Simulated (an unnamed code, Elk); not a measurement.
InSb: Kohn–Sham core eigenvalues

```
In Sb
1.0
     5.35700    0.00000    0.00000
     0.00000    5.71200    0.00000
     0.00000    0.00000    3.06300
In Sb
2 2
Cartesian
  0.0000 0.0000 0.0000
  2.6785 2.8560 0.0000
  2.6785 0.0000 2.5576
  0.0000 2.8560 0.5054
```

Atom numbers follow the list: In1, In2, Sb3, Sb4.

The geometry is COD entry 1525500, unchecked; take it as a test cell.

Computed with DFT, PBE, all-electron APW+lo, Dirac cores, scalar-relativistic bands in Elk 11.2.3 with local patches.

Settings: a Γ-centred 6×5×9 k mesh, Fermi–Dirac smearing of 0.0272 eV, R·Kmax = 8 on the mean sphere radius, lmax = 10, no spin polarisation; the unnamed code's LAPW agrees with Elk's plain run of this crystal in finding no gap (where the two part, Elk's levels and gaps are left out).

Levels are Kohn–Sham eigenvalues in eV below the Fermi level. Cores are solved by the Dirac equation on point nuclei, without Breit or QED terms; the bands are scalar-relativistic. These are initial-state values: measured binding energies are usually larger (except deep s levels of the heaviest atoms), while splittings and shifts carry over better.

Sb3 (sphere radius 2.37 bohr, 48.46 e inside): 1s 30280.7, 2s 4602.6, 2p1/2 4305.5, 2p3/2 4053.7, 3s 898.81, 3p1/2 777.39, 3p3/2 730.93, 3d3/2 516.62, 3d5/2 506.97, 4s 144.27, 4p1/2 103.23, 4p3/2 94.65

List the core levels of In1.

1s 27733.4, 2s 4148.2, 2p1/2 3868.0, 2p3/2 3657.2, 3s 784.06, 3p1/2 671.04, 3p3/2 632.94, 3d3/2 433.13, 3d5/2 425.32, 4s 115.69.

What are the spin–orbit splittings of the core shells of In1?

2p 210.8 eV, 3p 38.1 eV, 3d 7.8 eV.

Shifts from these values (positive: deeper below the Fermi level) under changes of the run:

| change | In1 1s (eV) | In1 4s (eV) | Sb3 1s (eV) | Sb3 4p3/2 (eV) |
| --- | --- | --- | --- | --- |
| volume scaled by 0.94 | +0.12 | +0.15 | +0.08 | +0.12 |
| volume scaled by 0.98 | +0.04 | +0.05 | +0.03 | +0.04 |
| volume scaled by 1.01 | -0.02 | -0.02 | -0.01 | -0.02 |
| volume scaled by 1.04 | -0.06 | -0.08 | -0.04 | -0.07 |
| volume scaled by 0.96 | +0.07 | +0.10 | +0.05 | +0.08 |
| volume scaled by 0.99 | +0.02 | +0.02 | +0.01 | +0.02 |
| volume scaled by 1.02 | -0.03 | -0.04 | -0.02 | -0.04 |
| volume scaled by 1.06 | -0.08 | -0.11 | -0.06 | -0.09 |

Wall time of the runs with 4 atoms in the input: unnamed code, 2.7 min. They ran on one thread of various Intel Xeon processors (where recorded). Some hosts were shared with other jobs. The unnamed code was a development build.
